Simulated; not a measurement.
## Ba2HfO4 (I4/mmm): zone-centre phonons and dielectric response

Perturbation theory with PBEsol in a plane-wave code on the PBEsol cell, ground state and force constants on a 6×6×6 mesh. No spin polarisation and no zero-point or thermal motion.

Space group I4/mmm (No. 139), tetragonal; a = 4.147 Å, c = 13.334 Å in the conventional setting, 16.38 Å³ an atom. Ba is surrounded by 9 O at 2.60–2.94 Å; Hf is surrounded by 6 O at 2.07–2.10 Å; O is surrounded by 2 Hf at 2.07 Å and 4 Ba at 2.86 Å; O is surrounded by 1 Hf at 2.10 Å and 5 Ba at 2.60–2.94 Å.

```
Ba Hf O
1.0
    -2.07340    2.07340    6.66712
     2.07340   -2.07340    6.66712
     2.07340    2.07340   -6.66712
Ba Hf O
2 1 4
Direct
  0.35264 0.35264 0.00000
  0.64736 0.64736 0.00000
  0.00000 0.00000 0.00000
  0.50000 0.00000 0.50000
  0.00000 0.50000 0.50000
  0.15738 0.15738 0.00000
  0.84262 0.84262 0.00000
```

Optical modes without the longitudinal term:
```json
{"ω (cm⁻¹)": "82", "degeneracy": "2", "IR intensity, summed over the level ((D/Å)²/amu)": "0.00"}
{"ω (cm⁻¹)": "94", "degeneracy": "2", "IR intensity, summed over the level ((D/Å)²/amu)": "23.13"}
{"ω (cm⁻¹)": "138", "degeneracy": "1", "IR intensity, summed over the level ((D/Å)²/amu)": "5.53"}
{"ω (cm⁻¹)": "151", "degeneracy": "1", "IR intensity, summed over the level ((D/Å)²/amu)": "0.00"}
{"ω (cm⁻¹)": "152", "degeneracy": "2", "IR intensity, summed over the level ((D/Å)²/amu)": "17.58"}
{"ω (cm⁻¹)": "213", "degeneracy": "2", "IR intensity, summed over the level ((D/Å)²/amu)": "33.57"}
{"ω (cm⁻¹)": "213", "degeneracy": "2", "IR intensity, summed over the level ((D/Å)²/amu)": "0.00"}
{"ω (cm⁻¹)": "251", "degeneracy": "1", "IR intensity, summed over the level ((D/Å)²/amu)": "0.00"}
{"ω (cm⁻¹)": "283", "degeneracy": "1", "IR intensity, summed over the level ((D/Å)²/amu)": "38.38"}
{"ω (cm⁻¹)": "434", "degeneracy": "1", "IR intensity, summed over the level ((D/Å)²/amu)": "11.98"}
{"ω (cm⁻¹)": "537", "degeneracy": "2", "IR intensity, summed over the level ((D/Å)²/amu)": "35.08"}
{"ω (cm⁻¹)": "540", "degeneracy": "1", "IR intensity, summed over the level ((D/Å)²/amu)": "0.00"}
```

The zone-centre optical frequencies run from 82 to 540 cm⁻¹, none imaginary (the rest of the zone wasn't tested). With the long-range field the highest mode reaches 642 cm⁻¹. Of the real levels 7 are infrared active, the strongest at 283 cm⁻¹.

ε∞: 4.43 along x and y, 4.56 along z. With the ions relaxed, ε⁰ is 44.1 along x and y, 20.1 along z. Born charges, averaged over directions: Ba +2.71, Hf +5.48, O -2.79 to -2.67 e.

Wall times: PBE band structure (7 atoms), 8.5 s; PBE relaxation (7 atoms), 45 s; PBEsol relaxation (7 atoms), 47 s; PBEsol phonon run, 7.7 min. They ran on 4 threads of Arm Neoverse V2. Launch command: `dft run input.yaml --threads 4 --pin off --max-ram 6451MiB --backend cpu --events-out ev --progress --plain --runs-dir out`. Each time covers all that its run computed. The hosts were shared, so the times are rough. The program was a development build.
